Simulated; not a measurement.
## AlPt3: what symmetry allows forces and stress to be

```
CELL_PARAMETERS angstrom
3.86212 -0.00537 0.03493
-0.00537 3.86212 -0.03493
0.03493 -0.03493 3.97882
ATOMIC_POSITIONS crystal
Al 0.98446 0.98446 0.00000
Pt 0.99987 0.50556 0.51007
Pt 0.51010 0.51010 0.00000
Pt 0.50556 0.99987 0.48993
```

Theory: DFT PBE, scalar-relativistic, plane waves, PAW.

Cutoff 420 eV; k points 10×10×10 on the computed 4-atom cell (Γ-centred); Gaussian smearing, width 0.10 eV; no spin polarisation.

This distorted cell has space group C2, with 2 operations.

**Question.** Without a calculation: in which directions can each atom feel a force?

**Answer.** A force must be left unchanged by every operation that keeps its atom in place, so it lies in the space that those operations leave fixed. Atoms that the group maps onto each other feel forces of one size.
| atom | site symmetry | operations at the site | equivalent to atom | allowed force (Cartesian) |
| --- | --- | --- | --- | --- |
| Al1 | 2 | 2 | 1 | along (0.71, 0.71, 0.00) |
| Pt2 | 1 | 1 | 2 | any direction |
| Pt3 | 2 | 2 | 3 | along (0.71, 0.71, 0.00) |
| Pt4 | 1 | 1 | 2 | any direction |

That leaves 5 independent force components of 12, tied by 1 condition that the forces sum to zero, so 4 remain. A relaxation in this cell that keeps the symmetry moves the atoms in these directions alone.

**Question.** And the stress tensor?

**Answer.** It must be invariant under the point group, which leaves 4 independent components: xx = yy. Further linear relations between components hold in this frame.

**Question.** Do the computed values obey this?

**Answer.** Yes. Forces (eV/Å):
```
Al1  0.399  0.399  0.000
Pt2  0.631 -0.417 -0.342
Pt3 -0.613 -0.613  0.000
Pt4 -0.417  0.631  0.342
```

Stress (GPa, compression positive, xx yy zz yz xz xy): 6.22 6.22 1.44 2.36 -2.36 0.91. The program imposes the same operations on density, forces and stress, so this confirms the analysis and is no independent test of the calculation.

Spin–orbit coupling is left out, which can shift energies with elements as heavy as these.

Timing: the PBE single point behind this (4 atoms in its input) needed 20 s on one thread (processor not recorded). Launch command: `dft run input.yaml --threads 1 --pin off --max-ram 1331MiB --backend cpu --events-out ev --progress --plain --runs-dir out`. The program was a development build.
